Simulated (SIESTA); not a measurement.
The system is TlF.

```xyz
2
Lattice="-1.9020 1.9020 3.0600 1.9020 -1.9020 3.0600 1.9020 1.9020 -3.0600" Properties=species:S:1:pos:R:3 pbc="T T T"
Tl    0.0000    0.0000    0.0000
F     0.0000    0.0000    3.0600
```

```yaml
Program: SIESTA 5.4.2
Task: single point
Functional: PBE
Potentials_or_basis: PseudoDojo 0.4 standard (PBE files)
Basis: DZP (energy shift 0.002 Ry; radii capped at 9.5 bohr)
Grid_cutoff: 800 Ry
Energy_shift: 0.002 Ry
k_mesh: 10 × 10 × 10
Occupations: fermi-dirac, width 0.05 eV
Spin: no spin polarisation
```

On this cell: pressure 2.3 GPa; largest force under 0.003 eV/Å; band gap on the k mesh 2.08 eV, direct.

The same run follows on a disturbed copy (atoms moved at random, drawn with an rms of 0.05 Å):

```
CELL_PARAMETERS angstrom
-1.90200 1.90200 3.06000
1.90200 -1.90200 3.06000
1.90200 1.90200 -3.06000
ATOMIC_POSITIONS crystal
Tl 0.01755 0.00752 0.00768
F 0.48364 0.49214 0.97765
```

Task: What changes?

Result: The energy moves by +2.2 meV/atom; pressure 2.4 GPa; largest force 0.112 eV/Å; band gap on the k mesh 2.08 eV, direct.

Forces in eV/Å, atoms in the order of the input:
```
Tl  -0.027 -0.107  0.022
F    0.026  0.106 -0.022
```

Stress tensor (GPa, compression positive):
```
 4.14  0.09  0.00
 0.09  4.11 -0.01
 0.00 -0.01 -0.97
```

Caveats: semicore shells carry a single zeta, which can move pressures by several GPa and volumes by a few percent; spin-orbit coupling is left out, which as a rule narrows the gap of such compounds by several tenths of an eV; the basis of atomic orbitals isn't converged, which shifts pressures, moduli and gaps.

A k mesh can miss the band edges.

Timing: of two timed runs behind this (PBE single point; inputs of 2 atoms), the shorter took 71 s of wall time and the longer 75 s, on one thread of Arm Neoverse V1. Launch command: `siesta TlF.fdf > TlF.out 2>&1`. The hosts were shared with other jobs.
